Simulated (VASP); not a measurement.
Here is a VASP 6.6.1 calculation.

INCAR

```
ALGO = Fast
EDIFF = 1E-6
ENCUT = 520
ISIF = 2
ISMEAR = 0
LASPH = T
LCHARG = F
LDAU = T
LDAUJ = 0 0
LDAUL = 2 -1
LDAUPRINT = 1
LDAUTYPE = 2
LDAUU = 1 0
LMAXMIX = 4
LREAL = F
LWAVE = F
NBANDS = 24
NELM = 150
PREC = Accurate
SIGMA = 0.05
```

The input KPOINTS:

```
k-points
0
Gamma
  7 7 4
```

Contents of POSCAR:

```
TaN
1.0
    3.0480018400      0.0000000000      0.0000000000
   -1.5240009200      2.6396470300      0.0000000000
    0.0000000000      0.0000000000      4.9179997800
Ta N
2 2
Direct
    0.0000000000      0.0000000000      0.0000000000
    0.0000000000      0.0000000000      0.5000000000
    0.3333333333      0.6666666667      0.2500000000
    0.6666666667      0.3333333333      0.7500000000
```

Potentials or basis: VASP PAW LDA potentials, release 64 (Ta_pv, N).

Command:

```sh
$ cat potpaw_LDA.64/Ta_pv/POTCAR potpaw_LDA.64/N/POTCAR > POTCAR
$ mpirun -np 1 vasp_std > vasp.out
```

What does it give for the band gap on the k mesh?

None (metal or under the smearing width).

What does it give for the pressure?

47.0 GPa.

Eigenvalues of the final occupation matrices:
```
    site  spin  trace               eigenvalues
site 1 d     1   1.39  0.23 0.23 0.27 0.27 0.38
site 1 d     2   1.39  0.23 0.23 0.27 0.27 0.38
site 2 d     1   1.39  0.23 0.23 0.27 0.27 0.38
site 2 d     2   1.39  0.23 0.23 0.27 0.27 0.38
```

Caveat: the pressure on the cell as given is tens of GPa; U without spin polarisation on a metal has little footing. The run has no spin-orbit coupling, so splittings on Ta are missing.

The LDA+U single point behind this (4 atoms in its input) took 11 s (wall time) on one MPI rank of Intel Xeon 6975P-C (Granite Rapids). The host was shared, so the time is rough.
